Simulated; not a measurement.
Runs of the program on Au. The structure is cubic, space group Im-3m (No. 229). Conventional cell: a = 3.315 Å, b = 3.315 Å, c = 3.315 Å, α = 90.00°, β = 90.00°, γ = 90.00°. Around Au (site symmetry m-3m) lie 8 Au at 2.87 Å. This isn't the form of Au at room conditions, which is fcc.

```tsv
task	level	cell	smearing	gap on the mesh (eV)	pressure (GPa)	relaxed volume (Å³/atom)
single point	PBE	as given	gaussian 0.026 eV	none	-0.8	-
relaxation of cell and atoms	RPBE+D4	relaxed	fermi-dirac 0.05 eV	none	0.0	17.29
relaxation of cell and atoms	PBEsol+D3(BJ)	relaxed	fermi-dirac 0.05 eV	none	0.0	16.51
relaxation of cell and atoms	PBE+D3(BJ)	relaxed	fermi-dirac 0.05 eV	none	0.0	17.35
relaxation of cell and atoms	BLYP+D3(BJ)	relaxed	fermi-dirac 0.05 eV	none	0.0	17.70
relaxation of cell and atoms	revPBE+D4	relaxed	fermi-dirac 0.05 eV	none	0.0	17.29
relaxation of cell and atoms	PBEsol+D4	relaxed	fermi-dirac 0.05 eV	none	0.0	16.75
relaxation of cell and atoms	RPBE+D3(BJ)	relaxed	fermi-dirac 0.05 eV	none	0.0	(c)
relaxation of cell and atoms	PBE+D4	relaxed	fermi-dirac 0.05 eV	none	0.0	(b)
relaxation of cell and atoms	revPBE+D3(BJ)	relaxed	fermi-dirac 0.05 eV	none	0.0	(a)
```

Alike in all rows: potentials or basis built-in PAW; no spin polarisation; k mesh 11 × 11 × 11; cutoff (eV) 420.

**Question.** Fill in the values left out.

**Answer.** (a) 17.04; (b) 17.41; (c) 14.97.

Caveats: the plane-wave basis is chosen anew once the cell has moved, so the energies of steps on either side of that aren't comparable (some runs); pairwise dispersion overbinds metals, which lowers pressure and volume (some runs); the PAW data sets come from PBE, with cores solved anew for the run's functional, which leaves a small shift of forces and pressure (some runs); the volume moved by over 15 % (some runs).

A k mesh can miss the band edges, and the runs leave out spin-orbit coupling on Au.

A gap of «none» marks a metal or a gap under the smearing width.

Run times: 10 timed runs behind this took 0.6 to 4.1 s of wall time each (median 3.4 s), on 2 threads of Arm Neoverse V1. Among them: PBE single point, 0.6 s; BLYP+D3(BJ) cell relaxation, 3.1 s; PBE+D4 cell relaxation, 3.4 s; PBEsol+D3(BJ) cell relaxation, 3.4 s; RPBE+D4 cell relaxation, 3.6 s; PBEsol+D4 cell relaxation, 4.1 s. Launch command: `dft run input.yaml --threads 2 --pin off --max-ram 5632MiB --backend cpu --events-out ev --progress --plain --runs-dir out`. Each time covers all that its run computed. The hosts were shared, and the program was a development build.
